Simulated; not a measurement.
**Polymorphs of Bi2Te2O**

These are results of DFT PBE, scalar-relativistic, plane waves, PAW, not measurements. Settings: cutoff 420 eV, Γ-centred meshes spaced at most about 0.3 Å⁻¹, and about 0.25 Å⁻¹ or finer for metals (2π included), Gaussian smearing. No spin polarisation.

Formation energies are uncorrected and refer to the elements' standard structures at the same level (O₂ as a molecule).

Temperature and zero-point effects are left out. Larger cells and other orderings weren't all tried, so the list isn't exhaustive. No dispersion correction is applied, so the spacing and binding between layers, chains or molecules are poorly described (P4/nmm, P-3m1), and this can change margins and order among such cells. Spin–orbit coupling, which can matter for Bi and Te, is left out. Kohn–Sham gaps at this level usually fall short of measured ones. The missing spin–orbit coupling can work the other way here. The zero gap of P-4m2, P-3m1, I-4m2 may come from the functional, which often closes small gaps. The reference form of Te is held partly by dispersion forces, which this level lacks.

Invented guesses and database cells were relaxed alike, and ends that match in structure were merged. ΔE counts from the first row. Coordination counts O or Te atoms around Bi (for each partner element, those within 1.25 times its shortest distance or 1.15 times the sum of covalent radii, where it is the nearest in units of that sum or under 1.3; a plus sign parts groups by distance over the sum of covalent radii; a slash parts the counts of unlike sites). The ends were matched against large subsets of the Crystallography Open Database and the Materials Project, so a missing match doesn't prove that a structure is unreported.

```
 #              reached from  type and space group  atoms  Å³/atom  coordination  ΔE (meV/atom)  gap on mesh (eV)       in databases
 1  a Materials Project cell      P4/nmm (No. 129)     10     29.3      Bi 5/8+1              0              0.49  Materials Project
 2    HoCr2Si2 type (I4/mmm)      I4/mmm (No. 139)      5     43.6        Bi 1+4            111              0.68           no match
 3    LiNd2Si2 type (P4/mbm)      P4/mbm (No. 127)     10     28.2          Bi 4            269              0.00           no match
 4               random cell      P6/mmm (No. 191)      5     28.9        Bi 1+1            397              0.00           no match
 5               random cell       P-4m2 (No. 115)      5     29.7          Bi 4            409              0.00           no match
 6     LaAl2Ge2 type (P-3m1)       P-3m1 (No. 164)      5     27.8          Bi 3            473              0.00           no match
 7               random cell      P6/mmm (No. 191)      5     38.8        Bi 1+6            523              0.00           no match
 8               random cell       I-4m2 (No. 119)      5     39.5          Bi 4            546              0.00           no match
 9               random cell      P6/mmm (No. 191)      5     30.3          Bi 2            785              0.00           no match
10    CeMg2Si2 type (P4/mmm)      P4/mmm (No. 123)      5     31.4          Bi 4           1080              0.00           no match
```

The lowest: Space group P4/nmm (No. 129), tetragonal, a = 4.226 Å, c = 16.379 Å. Bi on its first site has 1 Te at 2.89 Å and 4 Te at 3.12 Å; around Bi on its second site lie 4 O at 2.42 Å, 4 Te at 3.44 Å, 4 Bi at 3.82 Å and 1 Te at 4.07 Å; around Te on its first site lie 4 Bi at 3.12 Å; Te on its second site is surrounded by 1 Bi at 2.89 Å; O is surrounded by 4 Bi at 2.42 Å. Its energy over the elements is −0.469 eV/atom. A negative formation energy is needed for stability but isn't enough: competing phases decide. Materials Project cells can be hypothetical, and an observed structure of this formula, if there is one, may be missing.

```
Bi Te O
1.0
     4.22602    0.00000    0.00000
     0.00000    4.22602    0.00000
     0.00000    0.00000   16.37947
Bi Te O
4 4 2
Direct
  0.50000 0.00000 0.14726
  0.00000 0.50000 0.85274
  0.00000 0.50000 0.42751
  0.50000 0.00000 0.57249
  0.00000 0.50000 0.09278
  0.50000 0.00000 0.90722
  0.50000 0.00000 0.32395
  0.00000 0.50000 0.67605
  0.00000 0.00000 0.50000
  0.50000 0.50000 0.50000
```

The second: Space group I4/mmm (No. 139), tetragonal, a = 6.121 Å, c = 11.647 Å. Around Bi lie 1 O at 2.07 Å and 4 Te at 3.17 Å; Te is surrounded by 4 Bi at 3.17 Å; O has 2 Bi at 2.07 Å. Counting O or Te atoms around Bi, the first has Bi 5/8+1 and the second has Bi 1+4. Cells relaxed within their symmetry can be saddle points.

```
Bi Te O
1.0
    -3.06054    3.06054    5.82339
     3.06054   -3.06054    5.82339
     3.06054    3.06054   -5.82339
Bi Te O
2 2 1
Cartesian
  0.0000 0.0000 2.0695
  0.0000 0.0000 9.5772
  0.0000 3.0605 2.9117
  3.0605 0.0000 2.9117
  0.0000 0.0000 0.0000
```

Some candidate types were left out of the draw beforehand, so a known form may be missing.
